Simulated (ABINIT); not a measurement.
SrC2:

```xyz
3
Lattice="-2.0572 2.0572 3.3830 2.0572 -2.0572 3.3830 2.0572 2.0572 -3.3830" Properties=species:S:1:pos:R:3 pbc="T T T"
Sr    0.0000    0.0000    0.0000
C     0.0000    0.0000    3.9784
C     0.0000    0.0000    2.7876
```

- Program: ABINIT 10.8.3 (patched build)
- Task: relaxation of cell and atoms
- Functional: LDA
- Potentials or basis: PseudoDojo NC SR LDA v0.4.1 standard
- Cutoff: 1116 eV
- k mesh: 7 × 7 × 7
- Occupations: fermi-dirac, width 0.05 eV
- Spin: no spin polarisation

At the start: pressure 2.7 GPa; volume 19.09 Å³/atom.

Question: Where does the relaxation end?

Answer: Over 12 steps the energy falls by 79.8 meV/atom and the volume is 17.76 Å³/atom (-7.0 %); space group I4/mmm (No. 139, to 0.05 Å).

The path:
```csv
step,energy change (eV),largest force (eV/Å),pressure (GPa),volume (Å³)
1,0.0000,6.2247,2.72,57.27
2,0.0451,4.9497,-9.50,57.74
3,-0.1937,1.0353,-4.40,56.84
4,-0.2140,0.5466,-2.02,56.05
5,-0.2232,0.4706,-1.56,55.45
6,-0.2386,0.0200,0.16,53.25
7,-0.2388,0.0366,-0.01,53.36
8,-0.2392,0.0384,-0.14,53.43
9,-0.2394,0.0184,-0.11,53.37
10,-0.2394,0.0035,-0.03,53.30
11,-0.2394,0.0002,0.00,53.28
12,-0.2394,0.0000,0.00,53.28
```

Final structure:
```
CELL_PARAMETERS angstrom
-1.99633 1.99633 3.34215
1.99633 -1.99633 3.34215
1.99633 1.99633 -3.34215
ATOMIC_POSITIONS crystal
Sr 0.00000 0.00000 0.00000
C 0.59380 0.59380 0.00000
C 0.40620 0.40620 0.00000
```

Timing: a run of the LDA cell relaxation behind this (3 atoms in its input) took 3.7 min of wall time on 4 MPI ranks of Intel Xeon 6975P-C (Granite Rapids). The command was `mpirun --bind-to none -np 4 abinit run.abi > log 2>&1`. The host was shared with other jobs, which can slow a run.
